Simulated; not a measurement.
# SiNi3: an elastic constant from a strain scan

The calculation used DFT PBEsol, scalar-relativistic, plane waves, PAW. The runs took a 420 eV cutoff, a Γ-centred 14×14×14 mesh and Gaussian smearing (0.15 eV). No spin polarisation. A magnetic state may lie lower. Energies are free energies at this smearing, counted from the undisturbed cell; pressure is positive in compression.

Zero of the scan (relaxed at this level; it needn't be the usual structure):

```
Si Ni
1.0
     3.46125    0.00000    0.00000
     0.00000    3.46125    0.00000
     0.00000    0.00000    3.46125
Si Ni
1 3
Direct
  0.00000 0.00000 0.00000
  0.00000 0.50000 0.50000
  0.50000 0.00000 0.50000
  0.50000 0.50000 0.00000
```

The cell is strained by ε times the Voigt pattern (0, 1, 0, 0, 0, 0) (xx, yy, zz, yz, xz, xy; engineering shear) with fractional coordinates fixed. The cell holds 4 atoms in V0 = 41.47 Å³. The stress column is τ = (1/V0) dE/dε, got from the stress tensor σ (compression positive) at each point as −det(1 + εP) σ : P(1 + εP)⁻¹, with P the pattern as a tensor.

| ε | ΔE (meV/atom) | τ (GPa) |
| --- | --- | --- |
| -0.1000 | 135.366 | -44.972 |
| -0.0750 | 73.300 | -31.990 |
| -0.0500 | 31.281 | -20.148 |
| -0.0250 | 7.487 | -9.476 |
| 0.0000 | 0.000 | 0.024 |
| 0.0250 | 6.980 | 8.425 |
| 0.0500 | 26.709 | 15.798 |
| 0.0750 | 57.571 | 22.198 |
| 0.0875 | 76.693 | 25.048 |
| 0.1000 | ? | ? |

**Question.** Which combination of elastic constants does this scan measure, and how large is it?

**Answer.** For small ε, τ = τ0 + Kε with K = pᵀCp, which for this pattern is C11 in the cubic axes. The parabola through τ at ε = -0.0250, 0 and 0.0250 has slope K = 358 GPa at zero. The energies per cell, E = NΔE, of the same two points give K = 2[E(ε₊)/ε₊ − E(ε₋)/ε₋]/[(ε₊ − ε₋)V0] = 358 GPa, in agreement.

**Question.** Predict the withheld row at ε = 0.1000 from the harmonic law, and compare.

**Answer.** ΔE = V0(τ0 ε + Kε²/2)/N = 115.985 meV/atom and τ = 35.83 GPa. The calculation gives 98.029 meV/atom and 27.67 GPa: the energy lies 15 % below the harmonic value, as bonds soften when stretched.

In a metal these slopes depend on the k mesh and the smearing.

Cost: 10 runs of about 3.3 core-minutes in all, on Intel Xeon Platinum 8259CL (Skylake/Cascade Lake) (shared hosts).